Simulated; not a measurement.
Input, command and steps of a relaxation.

```yaml
crystal:
  lattice:
    - [3.7655175002, 0.0, 0.0]
    - [0.0, 3.7655175002, 0.0]
    - [0.0, 0.0, 9.3793814384]
  atoms:
    - { symbol: Zr, position: [0.0, 0.5, 0.2285533689] }
    - { symbol: Zr, position: [0.5, 0.0, 0.7714466311] }
    - { symbol: Ge, position: [0.0, 0.0, 0.0] }
    - { symbol: Ge, position: [0.5, 0.5, 0.0] }
    - { symbol: Te, position: [0.0, 0.5, 0.6398105177] }
    - { symbol: Te, position: [0.5, 0.0, 0.3601894823] }
basis:
  ecutwfc: 420
kpoints:
  mp_grid: { grid: [10, 10, 4] }
hamiltonian:
  xc: pbe
scf:
  occupations: { method: gaussian, width: 0.1 }
output:
  forces: true
  stress: true
  eigenvalues: true
relax:
  adjacent_minimum: "off"
  f_tol: 0.01
  max_steps: 30
  cell: { stress_tol: 0.1, fix: [volume] }
```

```bash
dft run input.yaml --threads 1 --pin off --max-ram 2560MiB --backend cpu --events-out ev --progress --plain --runs-dir out
```

The calculation used DFT PBE, scalar-relativistic, plane waves, PAW.

The volume is held at 0.97 times that of the relaxed cell.

Of 7 frames 6 are shown, positions in Å and forces in eV/Å; the SCF threshold varies from step to step. Steps run on the plane waves of an earlier cell, with a Pulay correction in the pressure. The basis is chosen afresh for the last frame, the zero of the energies, and at times for earlier ones too; energy and pressure step there, also at an unchanged geometry. The mark taken_back stands on steps that the optimiser undid.

```xyz
6
Lattice="3.7655 0.0000 0.0000 0.0000 3.7655 0.0000 0.0000 0.0000 9.3794" Properties=species:S:1:pos:R:3:forces:R:3 pbc="T T T" step=1 free_energy_over_end_meV_per_atom=3.77 pressure_GPa=2.87
Zr    0.0000    1.8828    2.1437    0.0000    0.0000    0.1324
Zr    1.8828    0.0000    7.2357    0.0000    0.0000   -0.1324
Ge    0.0000    0.0000    0.0000    0.0000    0.0000    0.0000
Ge    1.8828    1.8828    0.0000    0.0000    0.0000    0.0000
Te    0.0000    1.8828    6.0010    0.0000    0.0000   -0.1625
Te    1.8828    0.0000    3.3784    0.0000    0.0000    0.1625
6
Lattice="3.7877 0.0000 0.0000 0.0000 3.7877 0.0000 0.0000 0.0000 9.2699" Properties=species:S:1:pos:R:3:forces:R:3 pbc="T T T" step=2 free_energy_over_end_meV_per_atom=9.17 pressure_GPa=0.43 taken_back
Zr    0.0000    1.8938    2.2115    0.0000    0.0000   -0.2342
Zr    1.8938    0.0000    7.0584    0.0000    0.0000    0.2342
Ge    0.0000    0.0000    0.0000    0.0000    0.0000    0.0000
Ge    1.8938    1.8938    0.0000    0.0000    0.0000    0.0000
Te    0.0000    1.8938    5.7956    0.0000    0.0000    0.4235
Te    1.8938    0.0000    3.4743    0.0000    0.0000   -0.4235
6
Lattice="3.7974 0.0000 0.0000 0.0000 3.7974 0.0000 0.0000 0.0000 9.2228" Properties=species:S:1:pos:R:3:forces:R:3 pbc="T T T" step=3 free_energy_over_end_meV_per_atom=0.32 pressure_GPa=1.41
Zr    0.0000    1.8987    2.1620    0.0000    0.0000   -0.0319
Zr    1.8987    0.0000    7.0608    0.0000    0.0000    0.0319
Ge    0.0000    0.0000    0.0000    0.0000    0.0000    0.0000
Ge    1.8987    1.8987    0.0000    0.0000    0.0000    0.0000
Te    0.0000    1.8987    5.8438    0.0000    0.0000    0.0139
Te    1.8987    0.0000    3.3790    0.0000    0.0000   -0.0139
6
Lattice="3.8085 0.0000 0.0000 0.0000 3.8085 0.0000 0.0000 0.0000 9.1689" Properties=species:S:1:pos:R:3:forces:R:3 pbc="T T T" step=4 free_energy_over_end_meV_per_atom=0.08 pressure_GPa=1.24
Zr    0.0000    1.9042    2.1551    0.0000    0.0000    0.0252
Zr    1.9042    0.0000    7.0138    0.0000    0.0000   -0.0252
Ge    0.0000    0.0000    0.0000    0.0000    0.0000    0.0000
Ge    1.9042    1.9042    0.0000    0.0000    0.0000    0.0000
Te    0.0000    1.9042    5.8053    0.0000    0.0000    0.0096
Te    1.9042    0.0000    3.3635    0.0000    0.0000   -0.0096
6
Lattice="3.8169 0.0000 0.0000 0.0000 3.8169 0.0000 0.0000 0.0000 9.1287" Properties=species:S:1:pos:R:3:forces:R:3 pbc="T T T" step=5 free_energy_over_end_meV_per_atom=0.03 pressure_GPa=1.06
Zr    0.0000    1.9084    2.1562    0.0000    0.0000   -0.0166
Zr    1.9084    0.0000    6.9725    0.0000    0.0000    0.0166
Ge    0.0000    0.0000    0.0000    0.0000    0.0000    0.0000
Ge    1.9084    1.9084    0.0000    0.0000    0.0000    0.0000
Te    0.0000    1.9084    5.7772    0.0000    0.0000   -0.0290
Te    1.9084    0.0000    3.3516    0.0000    0.0000    0.0290
6
Lattice="3.8204 0.0000 0.0000 0.0000 3.8204 0.0000 0.0000 0.0000 9.1116" Properties=species:S:1:pos:R:3:forces:R:3 pbc="T T T" step=7 free_energy_over_end_meV_per_atom=0.00 pressure_GPa=0.94
Zr    0.0000    1.9102    2.1561    0.0000    0.0000    0.0005
Zr    1.9102    0.0000    6.9555    0.0000    0.0000   -0.0005
Ge    0.0000    0.0000    0.0000    0.0000    0.0000    0.0000
Ge    1.9102    1.9102    0.0000    0.0000    0.0000    0.0000
Te    0.0000    1.9102    5.7593    0.0000    0.0000   -0.0007
Te    1.9102    0.0000    3.3523    0.0000    0.0000    0.0007
```

Time: 4.1 min on 1 thread of Arm Neoverse V1, on a shared host, peak memory 0.62 GiB.